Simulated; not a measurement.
The system is CuO.

```xyz
4
Lattice="2.8795 0.0000 0.0000 0.0391 2.8793 0.0000 0.0175 0.0172 5.1763" Properties=species:S:1:pos:R:3 pbc="T T T"
Cu    0.0195    1.4396    0.0000
Cu    1.4485    0.0086    2.5882
O     2.8881    0.0177    3.8817
O     0.0479    2.8788    1.2947
```

The cell comes from a database or a generator and needn't be the stable form of this composition.

Base run:

- Program: an electronic-structure code
- Functional: r2SCAN
- Potentials or basis: built-in PAW
- Cutoff: 500 eV (not typed: the program's choice for these potentials)
- k mesh: 9 × 9 × 5
- Occupations: fermi-dirac, width 0.05 eV
- Spin: no spin polarisation

Its results: band gap on the k mesh none (metal or under the smearing width); pressure -0.7 GPa; largest force 0.012 eV/Å.

Question: The run is repeated on the same cell with these changes: functional from r2SCAN to PBE; cutoff from 500 eV (not typed: the program's choice for these potentials) to 420 eV (not typed: the program's choice for these potentials); k mesh from 9 × 9 × 5 to 7 × 7 × 4. What comes out?

Answer: Band gap on the k mesh none (metal or under the smearing width); pressure 5.8 GPa; largest force 0.012 eV/Å.

Several settings changed at once, so the effect can't be laid on one alone.

Caveats: the run has no spin polarisation; semilocal functionals often make such compounds metallic where correlation or magnetic order opens a gap, which also shifts bond lengths; the PAW data sets come from PBE, with cores solved anew for the run's functional, which leaves a small shift of forces and pressure (some runs).

Wall time of the runs with 4 atoms in the input: PBE single point, 2.9 s; r2SCAN band structure, 28 s. They ran on 2 threads of Arm Neoverse V1. Launch command: `dft run input.yaml --threads 2 --pin off --max-ram 5632MiB --backend cpu --events-out ev --progress --plain --runs-dir out`. The times give a sense of scale, and aren't a controlled comparison. The hosts were shared with other jobs. The program was a development build.
